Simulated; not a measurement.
Calculated gradients around a point defect for KCl with a Cl vacancy

Defect: a Cl vacancy, cell charge +1, 31 atoms; a supercell of KCl (CsCl type, Pm-3m) built from a computed structure from the Materials Project (it need not be an observed phase), with the ions relaxed around the defect (PBE).

Space group Fm-3m (No. 225); a = 15.3568 Å.

| site | Wyckoff | site symmetry | x | y | z |
| --- | --- | --- | --- | --- | --- |
| K1 | 32f | .3m | 0.3700 | 0.8700 | 0.8700 |
| K6 | 32f | .3m | 0.6256 | 0.1256 | 0.3744 |
| Cl17 | 24d | m.mm | 0.5000 | 0.2500 | 0.2500 |
| Cl20 | 8c | -43m | 0.7500 | 0.2500 | 0.2500 |
| Cl23 | 24e | 4m.m | 0.7322 | 0.5000 | 0.5000 |
| Cl27 | 4a | m-3m | 0.0000 | 0.5000 | 0.5000 |

One atom of each set is listed; the run and its k-mesh use a cell of 31 atoms with edges of 10.86, 10.86, 10.86 Å.

The vacancy sits at fractional position (0.5000, 0.0000, 0.0000).

Method: Kohn–Sham DFT, PBE, plane waves and PAW, scalar-relativistic, 420 eV cutoff, Γ-centred 2×2×2 k-points, Fermi–Dirac smearing 0.01 eV, cell charge +1.

C_Q = eQV_zz/h, which is 24.18 MHz for Q = 1 b and V_zz = 10²¹ V/m²; η = (V_xx − V_yy)/V_zz.

Moments used: Q(39K) = 60.30 mb; Q(35Cl) = -81.12 mb.

**Question.** List the sites by distance from the defect with their parameters.

**Answer.** The run is not spin-polarised.

| site | atoms alike | distance (Å) | V_zz (10²¹ V/m²) | η | C_Q (MHz) |
| --- | --- | --- | --- | --- | --- |
| K1 | 8 | 3.46 | 0.90 | 0.00 | 1.31 |
| Cl23 | 6 | 3.57 | 1.78 | 0.00 | -3.50 |
| Cl17 | 6 | 5.43 | -0.92 | 0.41 | 1.81 |
| K6 | 8 | 6.36 | -0.021 | 0.00 | -0.031 |
| Cl20 | 2 | 6.65 | 0.00 | – | 0 |
| Cl27 | 1 | 7.68 | 0.00 | – | 0 |

In the pure host every site is cubic and has no gradient, so all of these come from the defect and its images; values under about 0.05 can also be noise of the relaxation.

The defect repeats with the cell of 31 atoms, so it feels its images. Cl17, K6, Cl20 and Cl27 lie about as near to a second image as to the first, so V_zz and η there (zeros too) aren't those beside a lone defect. A uniform background compensates the cell's charge.

The run behind this (31 atoms in its input) took 1.8 min on one thread of Arm Neoverse V1. The command was `dft run input.yaml --threads 1 --pin off --max-ram 3072MiB --backend cpu --events-out ev --progress --plain --runs-dir out`. The machine was shared, so the time is rough. The program was a development build.
